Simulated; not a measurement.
## BaAg₂S₂: reading a single point

```
CELL_PARAMETERS angstrom
4.44694 0.00000 0.00000
-2.22347 3.85116 0.00000
0.00000 0.00000 7.29395
ATOMIC_POSITIONS crystal
Ba 0.00000 0.00000 0.00000
Ag 0.33330 0.66670 0.62250
Ag 0.66670 0.33330 0.37750
S 0.33330 0.66670 0.25290
S 0.66670 0.33330 0.74710
```

Method: PBE, no spin polarisation; PAW, plane waves to 420 eV, 7×7×4 Γ-centred mesh, fermi-dirac occupations (width 0.1 eV), atoms fixed.

(1) Describe some of the short contacts.

(2) Metal or insulator? Give the gap.

(3) What is the formation energy?

(4) Which element gives electrons and which takes them?

(5) Where is the largest force?

Origin: a database entry at a rescaled volume.

## Answers

(1) Ag–S at 2.70 Å: least valence density 0.29 e/Å³ and ELF 0.22 there. Ag–Ag at 3.13 Å: least valence density 0.13 e/Å³ and ELF 0.10 there. Ba–S at 3.16 Å: least valence density 0.16 e/Å³ and ELF 0.13 there, a closed-shell (ionic or weak) contact. Both are smooth PAW fields, read partly inside the augmentation spheres.

(2) The gap is 0.91 eV, direct at the points sampled.

(3) -0.89 eV an atom against the elements' usual phases (free molecules for gases, crystals otherwise, with no correction for O₂ or N₂), so it is bound against them; other compounds may still compete. Relaxing would lower it.

(4) Bader charges in e: Ba +1.40, Ag +0.30, S -1.00. In the mean Ba gives up most and S takes most.

(5) The largest is on S4 (and as large on other atoms): 0.10 eV/Å, components (0.00, 0.00, 0.10). It makes 0° with the line to a nearest neighbour, Ag2 at 2.70 Å, pointing towards it.

Run time: the run behind this (5 atoms in its input) took 36 s on one thread (processor not recorded). The program was a development build.
